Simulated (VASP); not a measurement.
# CeS under changes of volume

One of the cells (24.595 Å³/atom); the others are scaled copies at fixed shape and fractional positions:

```
Ce S
1.0
     0.00000    2.90813    2.90813
     2.90813    0.00000    2.90813
     2.90813    2.90813    0.00000
Ce S
1 1
Direct
  0.00000 0.00000 0.00000
  0.50000 0.50000 0.50000
```

| Item | Value |
| --- | --- |
| Program | VASP 6.6.1 |
| Functional | PBE |
| Potentials or basis | VASP PAW PBE potentials, release 64 (Ce, S) |
| Cutoff | 520 eV |
| k mesh | 8 × 8 × 8 |
| Occupations | fermi-dirac, width 0.05 eV |
| Spin | collinear spin, ferromagnetic start |
| Starting moments | [1.0, 0.0] μB |

```tsv
volume (Å³/atom)	energy over the lowest point (meV/atom)	pressure (GPa)	moment (μB per cell)
22.666	1.55	1.5	0.48
23.148	0.00	-0.3	0.55
23.630	3.57	-1.9	0.60
24.595	23.89	-4.4	0.72
25.077	?	?	?
25.559	57.98	-6.4	0.86
```

Problem. What does the run at 25.077 Å³/atom give?

Solution. Energy over the lowest point 39.49 meV/atom; pressure -5.5 GPa; moment 0.79 μB per cell.

Worked out: A Birch-Murnaghan fit of order 3 (a polynomial in V^(-2/3)) to the other rows has its minimum at 23.04 Å³/atom with B0 = V·E''(V) = 85 GPa and B' = 5.5. It gives 39.44 meV/atom at 25.077 Å³/atom, against the run's 39.49, and -dE/dV = -5.7 GPa, against -5.5. A straight line through the other rows of the moment, of slope 0.129 μB per Å³/atom, gives 0.79 μB, against the run's 0.79.

Energies are extrapolated to zero smearing.

Caveats: the magnetic or orbital state may not be the lowest; without U or exact exchange the f levels are misplaced, which can close gaps and shift moments and volumes.

Time and hardware: 6 timed runs behind this (PBE equation of state; inputs of 2 atoms) took 50 to 70 s of wall time each (median 61 s), on one MPI rank of Intel Xeon Platinum 8559C (Emerald Rapids). Launch command: `mpirun -np 1 vasp_std > vasp.out`. The hosts were shared with other jobs, which can slow a run.
